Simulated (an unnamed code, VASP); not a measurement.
## CdSe (P6_3mc) in two plane-wave programs

Wanted: the spread between two codes on one cell, functional and k mesh. The cell is taken from a series of runs on this material, whose earlier steps may have relaxed, scaled, displaced or heated it; both programs get it as it stands.

Calculated with the unnamed code; plane waves, with VASP 6.6.1 beside it; PBEsol.

## Step 1: Starting point

The structure is hexagonal, space group P6_3mc (No. 186). Conventional cell: a = 4.346 Å, b = 4.346 Å, c = 7.090 Å, α = 90.00°, β = 90.00°, γ = 120.00°. Nearest to Cd lie 4 Se at 2.66 to 2.67 Å. Nearest to Se lie 4 Cd at 2.66 to 2.67 Å. Farther neighbours and most contacts between anions are not listed.

## Step 2: unnamed code: relaxation of cell and atoms, PBEsol

The unnamed code runs on its PAW soft_1 files.

The relaxed volume is the usual yardstick between codes: in a stiff, nearly cubic crystal its relative difference is about their pressure difference at one cell divided by the bulk modulus.

File input.yaml:

```yaml
crystal:
  lattice:
    - [4.3460854, 0.0, 0.0]
    - [-2.1730427, 3.7638203, 0.0]
    - [0.0, 0.0, 7.0898399]
  atoms:
    - { symbol: Cd, position: [0.66666667, 0.33333333, 0.49995336] }
    - { symbol: Cd, position: [0.33333333, 0.66666667, 0.99995336] }
    - { symbol: Se, position: [0.66666667, 0.33333333, 0.87590664] }
    - { symbol: Se, position: [0.33333333, 0.66666667, 0.37590664] }
basis:
  ecutwfc: 420
  xc_grid: 2
hamiltonian:
  xc: pbesol
  pseudopotentials: { kind: paw, paw: { folder: soft_1 }, xc_functional: pbe }
kpoints:
  mp_grid: { grid: [7, 7, 4] }
scf:
  occupations: { method: fermi_dirac, width: 0.01 }
  max_iter: 150
output:
  forces: true
  stress: true
relax:
  f_tol: 0.01
  max_steps: 60
  cell: {}
checkpoint:
  write: "../pbesol.run"
  compress: false
  write_wavefunctions: false
  write_every: 100000
```

Started as:

```sh
$ dft run input.yaml --threads 4 --pin off --max-ram 7536MiB --backend cpu --events-out ev --progress --plain --runs-dir out
```

Numbers of over 12 decimals in the logs are rounded to 6 here.

The log of the run:

```text
Engine: dft, aarch64-unknown-linux-gnu
Pseudopotentials: kind: paw
Pseudopotential: Cd, paw, valence charge 20, recommended cutoff 420 eV (normal), soft_1/Cd.paw
Pseudopotential: Se, paw, valence charge 16, recommended cutoff 420 eV (normal), soft_1/Se.paw
Functional definition: PBEsol
  exchange = pbesol_x
  correlation = pbesol_c
Crystal: 4 atoms, lattice volume = 115.975 Å³
Basis set: ecut = 420 eV, 2297 PW (Γ), exchange–correlation on 60×60×96 points (8 copies of the dense FFT grid, shifted against one another)
Bands: 44, of which v1, the nominal top of the filled ones, is band 36 counted from 1 (35 counted from 0)
Symmetry: 12 space group operations
Space group: P63mc (ITA 186), of the structure as read, at distance tolerance 4.9e-5 Å
k-points: 24 of 196 (time reversal used)
Non-local potential: Cd, projectors of the file, l = 0: 3, l = 1: 2, l = 2: 2, l = 3: 1
Non-local potential: Se, projectors of the file, l = 0: 2, l = 1: 2, l = 2: 3, l = 3: 1
PAW form: soft (Blöchl's): semilocal exchange-correlation on the pseudo side does not see the compensation charge
PAW frozen core: Cd, regenerated for the run's functional, and the local potential with it (the file was generated under x = pbe(κ = 0.804, μ = 0.219515), c = pbe(β = 0.066725))
PAW frozen core: Se, regenerated for the run's functional, and the local potential with it (the file was generated under x = pbe(κ = 0.804, μ = 0.219515), c = pbe(β = 0.066725))
PAW one-centre angular grid: Cd, 590 points (default); XC on 64 Gauss nodes
PAW one-centre angular grid: Se, 590 points (default); XC on 64 Gauss nodes
Initial density: superposition of atomic densities (chi_scale 0.1, normalization cell, long waves kept (reshape's long-wave potential 0.00 eV rms))
Initial wavefunctions: pseudopotential atomic-orbital guess
Functional: x = pbesol(κ = 0.804, μ = 0.123457), c = pbesol(β = 0.046)
SCF iter   1: F=—  HF=-27220.051301 eV  |F-HF|=—  |Δ(HF+E_count)|=         —  Δρ=4.88e-2  dr2=2.85e0  ethr=3.10e-3  ⟨swp⟩=6.4  Hψ=3901  notcnv=0
preconditioner: auto → Resta (q_TF=auto, 2.520 Å⁻¹)  ε∞=3.7  [insulator: Δε(μ)=0.139 eV  Ē_g=12.636 eV  σ=0.010 eV  W_gap=1.00  n_scr=34 (ndim 8)  ℏωp=20.7 eV  f_vac=0.175  D(μ)=0.00/eV (n_scr^D=0)  ε∞_Penn≈3.7]
SCF iter   2: F=—  HF=-27219.064471 eV  |F-HF|=—  |Δ(HF+E_count)|=   9.87e-1  Δρ=1.79e-2  dr2=2.75e-1  ethr=3.10e-3  ⟨swp⟩=3.0  Hψ=1825  notcnv=0  defer=72
SCF iter   3: F=—  HF=-27218.960275 eV  |F-HF|=—  |Δ(HF+E_count)|=   1.04e-1  Δρ=7.77e-3  dr2=4.62e-2  ethr=3.82e-4  ⟨swp⟩=3.0  Hψ=1918  notcnv=0  defer=72
SCF iter   4: F=—  HF=-27218.948854 eV  |F-HF|=—  |Δ(HF+E_count)|=   1.14e-2  Δρ=1.14e-3  dr2=3.16e-3  ethr=6.41e-5  ⟨swp⟩=2.5  Hψ=1879  notcnv=0  defer=73
SCF iter   5: F=—  HF=-27218.949035 eV  |F-HF|=—  |Δ(HF+E_count)|=   1.81e-4  Δρ=5.52e-4  dr2=4.49e-4  ethr=4.39e-6  ⟨swp⟩=2.0  Hψ=1774  notcnv=0  defer=73
SCF iter   6: F=—  HF=-27218.949259 eV  |F-HF|=—  |Δ(HF+E_count)|=   2.23e-4  Δρ=2.26e-4  dr2=9.55e-5  ethr=6.24e-7  ⟨swp⟩=2.0  Hψ=1774  notcnv=0  defer=73
SCF iter   7: F=—  HF=-27218.949444 eV  |F-HF|=—  |Δ(HF+E_count)|=   1.86e-4  Δρ=4.39e-5  dr2=3.13e-6  ethr=1.33e-7  ⟨swp⟩=2.0  Hψ=1534  notcnv=0  defer=73
SCF iter   8: F=—  HF=-27218.949453 eV  |F-HF|=—  |Δ(HF+E_count)|=   9.09e-6  Δρ=9.49e-6  dr2=1.34e-7  ethr=4.34e-9  ⟨swp⟩=2.0  Hψ=1671  notcnv=0  defer=73
SCF iter   9: F=-27218.949454 eV  HF=-27218.949454 eV  |F-HF|=1.43e-8  |Δ(HF+E_count)|=   4.02e-7  Δρ=1.88e-6  dr2=6.81e-9  ethr=1.39e-10  ⟨swp⟩=4.2  Hψ=3752  notcnv=0
SCF 1 converged in 9 iterations: F = -27218.949454 eV  dr2 = 6.81e-9
  greatest PAW one-centre occupation: 1.000 electrons in one spin orbital (limit 2), on the Cd atom at site 1 (counted from 0), in its partial waves of l = 0
relax step   1: F+E_penalty+E_count = -27218.94945383 eV  Δ(F+E_penalty+E_count) = +0.000e0 eV  max|allowed force component| = 1.798e-3 eV/Å  Δτ_max = 0.0000 Å  P = -1.453 GPa  Ω = 115.975 Å³  (9 SCF iters, dr2 threshold 1.00e-7 eV, accepted)
[...]
relax step   2: F+E_penalty+E_count = -27218.96308839 eV  Δ(F+E_penalty+E_count) = -1.363e-2 eV  max|allowed force component| = 1.030e-3 eV/Å  Δτ_max = 0.0002 Å  P = +0.670 GPa  Ω = 111.138 Å³  energy of the carried Pulay correction = +5.149e-4 eV  (6 SCF iters, dr2 threshold 4.00e-7 eV, accepted)
[...]
relax step   3: F+E_penalty+E_count = -27218.96582166 eV  Δ(F+E_penalty+E_count) = -2.733e-3 eV  max|allowed force component| = 7.912e-4 eV/Å  Δτ_max = 0.0004 Å  P = -0.037 GPa  Ω = 112.621 Å³  energy of the carried Pulay correction = +3.532e-4 eV  (5 SCF iters, dr2 threshold 4.00e-7 eV, accepted)
[...]
relax step   4: F+E_penalty+E_count = -27218.96544820 eV  Δ(F+E_penalty+E_count) = +3.735e-4 eV  max|allowed force component| = 7.793e-4 eV/Å  Δτ_max = 0.0000 Å  P = -0.036 GPa  Ω = 112.621 Å³  stress off target by 3.59e-2 GPa  SCF on the basis re-selected at this cell (its energy is not comparable with the rows above)  (6 SCF iters)
basis re-selected at this cell: Δ(F+E_penalty+E_count) = +3.735e-4 eV, ΔP = +0.001 GPa vs the last step (what re-selecting the basis moved, of the pressure what is left beyond the Pulay correction that the steps carried, after the strain that the cell walked since its last selection, with what the two solves' SCF thresholds leave and, on support functions, any second-order correction that the steps lacked; it is no m [...]
SCF converged after 6 iterations
Free energy (F): -27218.965448 eV
Harris-Foulkes:  -27218.965448 eV  (|F-HF|=4.00e-11)
Internal energy: -27218.965448 eV  (E = F + TS)
E sigma→0 (E₀):  -27218.965448 eV
Fermi energy:    7.424332 eV
--- Per-component energies (eV) ---
  E_band       = -1803.358003
  E_kinetic    = 1102.789326
  E_local      = -13282.088818  (includes V_loc(G=0)·N_el)
  E_nonlocal   = -459.188882
  E_hartree    = 6449.340598
  E_xc         = -479.847704
  E_vxc        = -571.656563  (∫ρ·V_xc dr)
  E_paw        = -12232.048473  (= ΣΔE_a)
  E_vpaw       = -1491.894097  (= ΣTr[D̂ρ^β])
  E_aug_tail   = -0.000102  (compensation charges beyond the density's cutoff)
  E_ewald      = -8320.622219
  E_core_change = 2.700825  (= ΣΔE_core)
  E_smearing   = -0.000000  (= −TS)
  E_closure    = 0.000000  (closes the sum)
  Σ components = -27218.965448   (vs F -27218.965448, Δ=0.00e0)
--- Forces (eV/Å), atoms counted from 1 ---
  atom   1  Cd     0.00000000     0.00000000     0.00077941
  atom   2  Cd    -0.00000000    -0.00000000     0.00077941
  atom   3  Se     0.00000000     0.00000000    -0.00077925
  atom   4  Se    -0.00000000    -0.00000000    -0.00077925
  max |Σ_I F_I| component: 3.22e-7 eV/Å
--- Stress (GPa, compression-positive) ---
       -0.035887      -0.000000       0.000000
        0.000000      -0.035887       0.000000
        0.000000       0.000000      -0.035781
  P = ⅓ Tr σ = -0.0359 GPa (-0.359 kbar)
--- Relaxed structure (3 steps of the walk, 3 accepted, 1 SCFs on fresh bases) ---
  F+E_penalty+E_count = -27218.96544820 eV   max|allowed force component| = 7.793e-4 eV/Å   (the final SCF, on the basis selected at the relaxed cell)
  cell:  # Å, volume = 112.6209 Å³
    - [4.303488, 1.576424387424192e-18, 0]
    - [-2.151744, 3.726930, 0]
    - [0, 0, 7.021781]
  atoms:
    - { symbol: Cd, position: [0.666667, 0.333333, 0.500037] }
    - { symbol: Cd, position: [0.333333, 0.666667, 1.000037] }
    - { symbol: Se, position: [0.666667, 0.333333, 0.875823] }
    - { symbol: Se, position: [0.333333, 0.666667, 0.375823] }
```

It took 20 s on 4 threads of Arm Neoverse N1, shared host; peak memory 0.42 GiB.

## Step 3: VASP: relaxation of cell and atoms, PBEsol

The same cell, functional, mesh and smearing now go to VASP, with its own data sets.

Lines of VASP's logs that name or quote its potential files are left out.

File INCAR:

```
ALGO = Normal ; EDIFF = 1E-6
EDIFFG = -0.01 ; ENCUT = 600
GGA = PS ; IBRION = 2
ISIF = 3 ; ISMEAR = -1
LASPH = True ; LCHARG = False
LREAL = False ; LWAVE = False
NELM = 60 ; NSW = 80
PREC = Accurate ; SIGMA = 0.01
```

File POSCAR:

```
CdSe
1.0
    4.3460854000      0.0000000000      0.0000000000
   -2.1730427000      3.7638203000      0.0000000000
    0.0000000000      0.0000000000      7.0898399000
Cd Se
2 2
Direct
    0.6666666700      0.3333333300      0.4999533600
    0.3333333300      0.6666666700      0.9999533600
    0.6666666700      0.3333333300      0.8759066400
    0.3333333300      0.6666666700      0.3759066400
```

File KPOINTS:

```
k-points
0
Gamma
  7 7 4
```

PAW data sets: Cd and Se (PBE family, release 64).

Started as:

```sh
$ mpirun -np 1 vasp_std > vasp.out
```

The log of the run:

```text
[banner, memory and clock lines left out]
POSCAR found type information on POSCAR CdSe
 POSCAR found :  2 types and       4 ions
|                                                                             |
|                                                                             |
|     You enforced a specific xc type in the INCAR file but a different       |
|     [... a line on the potential file left out ...]
|     I HOPE YOU KNOW WHAT YOU ARE DOING!                                     |
|                                                                             |

 LDA part: xc-table for (Slater+PW92), standard interpolation
 POSCAR, INCAR and KPOINTS ok, starting setup
 FFT: planning ... GRIDC
 FFT: planning ... GRID_SOFT
 FFT: planning ... GRID
 WAVECAR not read
 entering main loop
N       E                     dE             d eps       ncg     rms          rms(c)
DAV:   1     0.262856246880E+03    0.26286E+03   -0.18577E+04  1056   0.164E+03
DAV:   2     0.239224821693E+01   -0.26046E+03   -0.25405E+03  1158   0.366E+02
DAV:   3    -0.129407521392E+02   -0.15333E+02   -0.15075E+02  1272   0.862E+01
DAV:   4    -0.131059062216E+02   -0.16515E+00   -0.16506E+00  1170   0.850E+00
DAV:   5    -0.131071765970E+02   -0.12704E-02   -0.12703E-02  1284   0.719E-01    0.786E+00
DAV:   6    -0.123795551758E+02    0.72762E+00   -0.17428E+00  1352   0.140E+01    0.633E+00
DAV:   7    -0.123450779700E+02    0.34477E-01   -0.51942E-01  1134   0.413E+00    0.283E+00
DAV:   8    -0.123415296218E+02    0.35483E-02   -0.60517E-02  1188   0.284E+00    0.347E-01
DAV:   9    -0.123406140861E+02    0.91554E-03   -0.10517E-02  1158   0.133E+00    0.114E-01
DAV:  10    -0.123406445466E+02   -0.30460E-04   -0.90851E-04  1224   0.360E-01    0.690E-02
DAV:  11    -0.123407293813E+02   -0.84835E-04   -0.27008E-04  1158   0.122E-01    0.234E-02
DAV:  12    -0.123406985680E+02    0.30813E-04   -0.13627E-04  1288   0.116E-01    0.711E-03
DAV:  13    -0.123407010701E+02   -0.25020E-05   -0.16827E-05  1152   0.231E-02    0.469E-03
DAV:  14    -0.123407007193E+02    0.35074E-06   -0.20510E-06   938   0.118E-02
   1 F= -.12340701E+02 E0= -.12340701E+02  d E =-.123407E+02
       N       E                     dE             d eps       ncg     rms          rms(c)
DAV:   1    -0.126946522348E+02   -0.35395E+00   -0.74526E+00  1116   0.293E+01    0.402E+00
DAV:   2    -0.123837053733E+02    0.31095E+00   -0.90979E-01  1086   0.124E+01    0.129E+00
DAV:   3    -0.123543821782E+02    0.29323E-01   -0.10132E-01  1116   0.263E+00    0.114E+00
DAV:   4    -0.123511078655E+02    0.32743E-02   -0.75723E-03  1074   0.796E-01    0.175E-01
DAV:   5    -0.123505392405E+02    0.56863E-03   -0.29360E-03  1218   0.659E-01    0.112E-01
DAV:   6    -0.123505750093E+02   -0.35769E-04   -0.30731E-04  1134   0.148E-01    0.250E-02
DAV:   7    -0.123505738201E+02    0.11892E-05   -0.62792E-06  1236   0.259E-02    0.158E-02
DAV:   8    -0.123505746174E+02   -0.79722E-06   -0.39401E-06   982   0.917E-03
   2 F= -.12350575E+02 E0= -.12350575E+02  d E =-.987390E-02
       N       E                     dE             d eps       ncg     rms          rms(c)
DAV:   1    -0.123687733821E+02   -0.18200E-01   -0.38127E-01  1116   0.678E+00    0.970E-01
DAV:   2    -0.123533991999E+02    0.15374E-01   -0.42448E-02  1074   0.267E+00    0.327E-01
DAV:   3    -0.123518068018E+02    0.15924E-02   -0.46565E-03  1128   0.592E-01    0.290E-01
DAV:   4    -0.123515510840E+02    0.25572E-03   -0.37866E-04  1068   0.139E-01    0.456E-02
DAV:   5    -0.123515167261E+02    0.34358E-04   -0.15543E-04  1236   0.149E-01    0.169E-02
DAV:   6    -0.123515168147E+02   -0.88625E-07   -0.16036E-05  1104   0.376E-02    0.502E-03
DAV:   7    -0.123515169226E+02   -0.10792E-06   -0.42804E-07   564   0.492E-03
   3 F= -.12351517E+02 E0= -.12351517E+02  d E =-.108162E-01
[... lines that VASP prints between these steps are left out, but for these:]
 reached required accuracy - stopping structural energy minimisation
```

[end of part 1 of 2]

[Lines on the potential files, build, host, timing and source positions are cut from VASP's logs without a mark.]

[Logs are printed without paths, hosts, clocks, repeated set-up lines and the standing remarks that a program may print on its own settings, such as how far it seeks lower states.]

[Hosts, paths, dates, database ids (printed as entryN), source tags and the programs' standing remarks are cut or masked in the printed files.]

[VASP runs that did not converge can be left out without a line of their own.]
